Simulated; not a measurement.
The system is TaRu.

```
Ta Ru
1.0
     3.05300    0.00000    0.00000
     0.00000    3.05300    0.00000
     0.00000    0.00000    3.38900
Ta Ru
1 1
Direct
  0.50000 0.50000 0.50000
  0.00000 0.00000 0.00000
```

Base run:

```yaml
Program: an electronic-structure code
Functional: PBEsol
Potentials_or_basis: all-electron LAPW, scalar-relativistic
Cutoff: 274 eV
Density_cutoff: 1098 eV
Basis_error_allowed: 0.001 eV/atom
k_mesh: 9 × 9 × 8
Occupations: fermi-dirac, width 0.05 eV
Spin: no spin polarisation
```

Its results: band gap on the k mesh none (metal or under the smearing width); pressure -5.0 GPa.

Problem. The run is repeated on the same cell with these changes: functional from PBEsol to LDA; occupations from fermi-dirac, width 0.05 eV to gaussian, width 0.05 eV. What comes out?

Solution. Band gap on the k mesh none (metal or under the smearing width); pressure -10.4 GPa.

Not every run made on this cell is shown here.

Wall times with 2 atoms in the input: PBEsol single point, 39 s on one thread of Arm Neoverse V2; LDA single point, 46 s on one thread of Arm Neoverse V1. The times give a sense of scale, and aren't a controlled comparison. The hosts were shared, so the times are rough. The program was a development build.
